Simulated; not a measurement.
Structures of Li₂ZrN₂: which is lowest?

Plane-wave DFT with scalar-relativistic PAW potentials, cutoff 500 eV, Γ-centred meshes chosen by cell and gap, Gaussian smearing with energies taken to zero width. Every cell was relaxed (cell and atoms) in a run of its own, within the symmetry of its start. Functional: r2SCAN.

Relaxed structures (starts from databases or built by putting these elements on another compound's sites):
A. P-3m1, 5 atoms in the computed cell, a = 3.279 Å, c = 5.428 Å; sites (symmetry × multiplicity) Li 3m. × 2, Zr -3m. × 1, N 3m. × 2; start: database
B. R-3m, 5 atoms in the computed cell, a = 3.237 Å, c = 23.140 Å; sites (symmetry × multiplicity) Li 3m × 6, Zr -3m × 3, N 3m × 6; start: built

Problem. Rank them by energy. Could pressure change the order?

Solution.
```tsv
structure	group	E − E(lowest) (meV/atom)	V (Å³/atom)	gap on mesh (eV)
A	P-3m1	0.0	10.11	2.16
B	R-3m	117	14.00	0.66
```

A is lowest, 117 meV/atom under B. The lowest is also the densest of these, so pressure wouldn't bring one of the others in at first order. Other structures may lie lower than all of these, and vibrations aren't counted.

An odd mesh misses points on the zone edge, so a gap read on it can be too wide.

Cost: of two timed runs behind this (r2SCAN cell relaxation; inputs of 5 atoms), the shorter took 18 s of wall time and the longer 3.6 min, on one thread of AMD EPYC 9R14 (Zen 4) or Arm Neoverse V2. The hosts were shared, so the times are rough. The program was a development build.
